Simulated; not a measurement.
# One run on TlCrS₂ (R3m): anisotropy by the force theorem

Theory: DFT, PBE, PAW with the program's default frozen-core files, scalar-relativistic.

Command: `dft run input.yaml --threads 2 --pin off --max-ram 6144MiB --backend cpu --events-out ev --progress --plain --runs-dir out`

```yaml
crystal:
  lattice:
    - [1.769, 1.0213326262, 7.3066666667]
    - [-1.769, 1.0213326262, 7.3066666667]
    - [0.0, -2.0426652524, 7.3066666667]
  atoms:
    - { symbol: Cr, position: [0.0, 0.0, 0.0], spin: 2.6 }
    - { symbol: Tl, position: [0.1667, 0.1667, 0.1667] }
    - { symbol: S, position: [0.39, 0.39, 0.39] }
    - { symbol: S, position: [0.61, 0.61, 0.61] }
magnetization:
  spin_polarized: true
kpoints:
  mp_grid: { grid: [10, 10, 10] }
scf:
  occupations: { method: fermi_dirac, width: 0.1 }
  lower_state_search: "off"
hamiltonian:
  xc: pbe
  pseudopotentials: { kind: paw }
output:
  eigenvalues: false
  eigenstates:
    nscf_kmesh: { grid: [15, 15, 15] }
    top_band: c59
    magnetocrystalline_anisotropy:
      directions: [[0.0, 0.0, -1.0], [-0.5, 0.8660254, 0.0], [0.0, 1.0, 0.0]]
  write_density: true
  write_potential: true
  elf: true
  volumetric_format: npy
```

Log:

```
settings of this run that can trade accuracy for cost: output.eigenvalues: false. Do not mix this run's numbers with those of runs without the same settings; the input reference describes each key
basis.fft_grid_basis auto: the FFT boxes are laid along the combinations [[1, -1, 0], [0, 1, 0], [0, -1, 1]] of the cell's own vectors, 3.538, 7.587 and 3.538 Å long. The dense box has 24×54×24 points. Along the cell's own vectors, as sized, it would have 54×54×54, 5.06 times as many. Of the 6 symmetry operations that the crystal satisfies within crystal.symmetry.tolerance (time reversal apart; of …
Engine: dft
Pseudopotentials: kind: paw
Pseudopotential: Cr, paw, valence charge 14, recommended cutoff 420 eV (normal), Cr.paw
Pseudopotential: Tl, paw, valence charge 13, recommended cutoff 420 eV (normal), Tl.paw
Pseudopotential: S, paw, valence charge 6, recommended cutoff 420 eV (normal), S.paw
Functional definition: PBE
  parameter kappa = 0.804
  parameter beta = 0.06672455060314922
  exchange = pbe_x(kappa = kappa, mu = beta*pi^2/3)
  correlation = pbe_c(beta = beta)
Crystal: 4 atoms, lattice volume = 79.207 Å³
Basis set: ecut = 420 eV, 1531 PW (Γ), FFT grids on a1−a2, a2, −a2+a3
Bands: 25, of which v1, the nominal top of the filled ones, is band 20 counted from 1 (19 counted from 0)
Symmetry: 6 space group operations
Space group: R3m (ITA 160), of the structure as read, at distance tolerance 4.3e-5 Å
Magnetic group: BNS 160.65 (UNI 1295), of the structure as read, at distance tolerance 4.3e-5 Å
k-points: 116 of 1000 (time reversal used)
Non-local potential: Cr, projectors of the file, l = 0: 3, l = 1: 2, l = 2: 3, l = 3: 1
Non-local potential: Tl, projectors of the file, l = 0: 2, l = 1: 2, l = 2: 2, l = 3: 1
Non-local potential: S, projectors of the file, l = 0: 2, l = 1: 2, l = 2: 2
PAW form: soft (Blöchl's): semilocal exchange-correlation on the pseudo side does not see the compensation charge
PAW one-centre angular grid: Cr, 590 points (default); XC on 64 Gauss nodes
PAW one-centre angular grid: Tl, 590 points (default); XC on 64 Gauss nodes
PAW one-centre angular grid: S, 110 points (default); XC on 64 Gauss nodes
Initial density: superposition of atomic densities (chi_scale 0.1, normalization cell, long waves kept (reshape's long-wave potential 0.33 eV rms))
Starting moments: Σ|m| = 2.6 μB on 1 of 4 sites
Initial wavefunctions: pseudopotential atomic-orbital guess
Functional: x = pbe(κ = 0.804, μ = 0.2195149727645171), c = pbe(β = 0.06672455060314922)
SCF iter   1: F=—  HF=-16629.254063 eV  |F-HF|=—  |Δ(HF+E_count)|=         —  Δρ=9.03e-2 (↑9.03e-2 ↓3.18e-2)  dr2=1.96e1  dr2_m=8.63e-1  M=2.013 μB ∫|m|=2.212 μB  β_m=0.30  ethr=3.10e-3  ⟨swp⟩=5.6  Hψ=23423  notcnv=0
preconditioner: auto → Kerker (q_TF=auto, 2.424 Å⁻¹)  [metal: Δε(μ)=0.005 eV  Ē_g=10.326 eV  σ=0.100 eV  W_gap=0.01  n_scr=22 (ndim 8)  ℏωp=23.2 eV  f_vac=0.000  D(μ)=3.67/eV (n_scr^D=36)]
spin=Collinear: Kerker preconditioning applied to the charge; magnetization (m = ρ↑ − ρ↓) channel mixes plain (no charge-response kernel on spin).
SCF iter   2: F=—  HF=-16628.239321 eV  |F-HF|=—  |Δ(HF+E_count)|=    1.01e0  Δρ=3.84e-2 (↑3.84e-2 ↓1.76e-2)  dr2=1.51e0  dr2_m=2.42e-1  M=2.841 μB ∫|m|=3.045 μB  β_m=1.00  ethr=3.10e-3  ⟨swp⟩=3.0  Hψ=14231  notcnv=0
[...]
Magnetocrystalline anisotropy: 256 of 344 k-points coupled
Magnetocrystalline anisotropy: 320 of 344 k-points coupled
Magnetocrystalline anisotropy: 344 of 344 k-points coupled
SCF converged after 12 iterations
Magnetization: 2.9600 μB (20.9800 up, 18.0200 down)
Absolute magnetization: 3.2457 μB (∫|ρ↑−ρ↓|, with the PAW one-centre terms)
Spin contamination: 0.0778 ħ² per cell (⟨S²⟩ above its minimum at these occupations)
Per-site moments (μB) at R_I (Å): [(2.632571702131079, 0.9861577162299467), (0.014328020889063459, 1.3033200893074772), (-0.04728472916654376, 0.9861577162299467), (-0.03859741460522116, 0.9861577162299467)]
Free energy (F): -16628.305295 eV
Harris-Foulkes:  -16628.305295 eV  (|F-HF|=2.54e-8)
Internal energy: -16628.278250 eV  (E = F + TS)
E sigma→0 (E₀):  -16628.291773 eV
Entropy (-TS):   -0.027046 eV (-6.761 meV/atom)
Fermi energy:    10.002671 eV
--- Per-component energies (eV) ---
  E_band       = -234.657692
  E_kinetic    = 890.312041
  E_local      = -3159.497828  (includes V_loc(G=0)·N_el)
  E_nonlocal   = 456.159908
  E_hartree    = 1298.208867
  E_xc         = -565.513603
  E_vxc        = -496.078758  (∫ρ·V_xc dr)
  E_paw        = -12560.385859  (= ΣΔE_a)
  E_vpaw       = -521.978288  (= ΣTr[D̂ρ^β])
  E_aug_tail   = 0.000412  (compensation charges beyond the density's cutoff)
  E_ewald      = -2987.562188
  E_smearing   = -0.027046  (= −TS)
  E_closure    = 0.000000  (closes the sum)
  Σ components = -16628.305295   (vs F -16628.305295, Δ=0.00e0)
--- Band table (eV; the first three rows and the last of 232) ---
  k-point 0 ↑: bands = ["-62.9246", "-34.2956", "-34.2655", "-34.2655", "-4.3950", "-2.7261", "-1.7491", "-1.7476", "-1.7476", "-1.4312", "-1.4312", "1.5258", "5.9949", "5.9949", "6.3306", "7.4390", "8.3682", "8.3682", "9.1180", "9.1180", "9.5297", "12.1767", "12.1767", "14.5656", "15.3350"]
  k-point 1 ↑: bands = ["-62.9244", "-34.2952", "-34.2679", "-34.2661", "-4.2868", "-2.7137", "-1.7657", "-1.7127", "-1.7079", "-1.4369", "-1.4306", "1.6824", "5.6677", "6.0473", "6.3415", "7.8496", "7.9262", "8.1022", "8.7703", "9.2827", "9.9000", "11.6160", "12.0775", "14.9020", "15.5745"]
  k-point 2 ↑: bands = ["-62.9240", "-34.2943", "-34.2742", "-34.2676", "-3.9805", "-2.6835", "-1.8106", "-1.6198", "-1.6077", "-1.4518", "-1.4296", "2.1521", "5.1505", "6.1752", "6.1828", "7.1110", "7.6876", "8.4803", "8.5990", "9.3907", "9.9594", "10.9056", "11.8996", "14.1315", "14.8174"]
  k-point 115 ↓: bands = ["-60.0216", "-31.4431", "-31.4074", "-31.4074", "-4.2336", "-3.0004", "-1.7405", "-1.7405", "-1.7354", "-1.4282", "-1.4282", "2.4349", "4.6169", "6.6895", "6.6895", "9.1238", "9.1238", "9.9083", "11.0382", "11.0382", "11.7381", "13.2492", "13.2492", "13.4746", "15.0513"]
settings of this run that can trade accuracy for cost: output.eigenvalues: false. Do not mix this run's numbers with those of runs without the same settings; the input reference describes each key
```

magnetocrystalline_anisotropy.tsv:

```
# direction_x	direction_y	direction_z	energy_mev	energy_tetrahedra_mev	beyond_first_order_mev	atom_0_mev	atom_1_mev	atom_2_mev	atom_3_mev	spread_mev	spread_tetrahedra_mev	orbital_0_along_direction_mub	orbital_1_along_direction_mub	orbital_2_along_direction_mub	orbital_3_along_direction_mub
# format = dft-magnetocrystalline-anisotropy/3
# nscf_kmesh_grid = 15 15 15
# nscf_kmesh_shift = 0 0 0
# n_bands = 79
# occupation_method = fermi_dirac
# smearing_width_ev = 0.1
# xc_rung = gga
# a1_ang = 1.769 1.0213 7.3067
# a2_ang = -1.769 1.0213 7.3067
# a3_ang = 0 -2.0427 7.3067
# atom = 0 Cr 0 0 0
# atom = 1 Tl 0.1667 0.1667 0.1667
# atom = 2 S 0.39 0.39 0.39
# atom = 3 S 0.61 0.61 0.61
# kernel_functional = own
# kernel_scale = 1.0607
# goldstone_residual = 0.016831
# bands_end_over_fermi_ev = 36.968
# easy_direction_run = 2
# easy_direction_tetrahedra = 0
0	0	-1	0	0	0.00074705	0	0	0	0	0	0	-0.021099	-0.0055437	0.00016299	0.0011423
-0.5	0.86603	0	-0.015081	0.77969	0.0020086	-0.056987	-0.17641	0.00036582	0.0088626	0.18241	1.3058	-0.026848	-0.0033809	0.0001163	0.00032107
0	1	0	-0.015083	0.78134	0.0020089	-0.056987	-0.17642	0.00036579	0.0088626	0.18253	1.3177	-0.026848	-0.003381	0.0001163	0.00032107
```

Site moments (μB): Cr1 2.63, Tl2 0.01, S3 -0.05, S4 -0.04. Cell moment 2.96 μB.

The spread over coarser sub-meshes exceeds the differences between directions, so this mesh may not resolve the easy direction.

The magnetic group in the log treats spin as a scalar label, without spin–orbit coupling.

The runs typed with the search for lower states off end where their start leads. None of this fixes the real material's magnetic order: only patterns that fit the cell were computed, at zero temperature, with a functional that can overstate moments.

It took 2.7 min on 2 threads of Intel(R) Xeon(R) 6975P-C (Granite Rapids), on a shared host, peak memory 2.2 GiB.
